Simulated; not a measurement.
# TlF (Fmmm), clamped-ion strain scan

The calculation used DFT LDA, scalar-relativistic, plane waves, PAW. Settings: plane waves to 420 eV, k-mesh 8×8×8 (Γ-centred), Gaussian smearing 0.05 eV. Spin–orbit coupling is left out, which can shift energies with elements as heavy as these. No spin polarisation. Energies are free energies at this smearing, counted from the undisturbed cell; pressure is positive in compression.

Reference structure (as given, not relaxed at this level; it stands at -1.9 GPa, and it needn't be the usual structure):

```
Tl F
1.0
     0.00000    2.74750    3.04000
     2.59000    0.00000    3.04000
     2.59000    2.74750    0.00000
Tl F
1 1
Direct
  0.00000 0.00000 0.00000
  0.50000 0.50000 0.50000
```

The cell is strained by ε times the Voigt pattern (1, 1, 0, 0, 0, 0) (xx, yy, zz, yz, xz, xy; engineering shear) with fractional coordinates fixed.

| ε | ΔE (meV/atom) |
| --- | --- |
| -0.0400 | 23.1 |
| -0.0300 | 10.7 |
| -0.0200 | 3.1 |
| -0.0100 | -0.3 |
| 0.0000 | 0.0 |
| 0.0100 | 3.7 |
| 0.0200 | 10.1 |
| 0.0300 | 19.2 |
| 0.0350 | 24.5 |
| 0.0400 | 30.4 |

Task: Predict the pressure (GPa) at each point.

Result:
```
      ε  pressure (GPa)
-0.0400             2.9
-0.0300             1.4
-0.0200             0.2
-0.0100            -0.9
 0.0000            -1.9
 0.0100            -2.8
 0.0200            -3.5
 0.0300            -4.1
 0.0350            -4.4
 0.0400            -4.6
```

Cost: 10 runs of about 0.56 core-minutes in all, on Arm Neoverse V1 (shared hosts).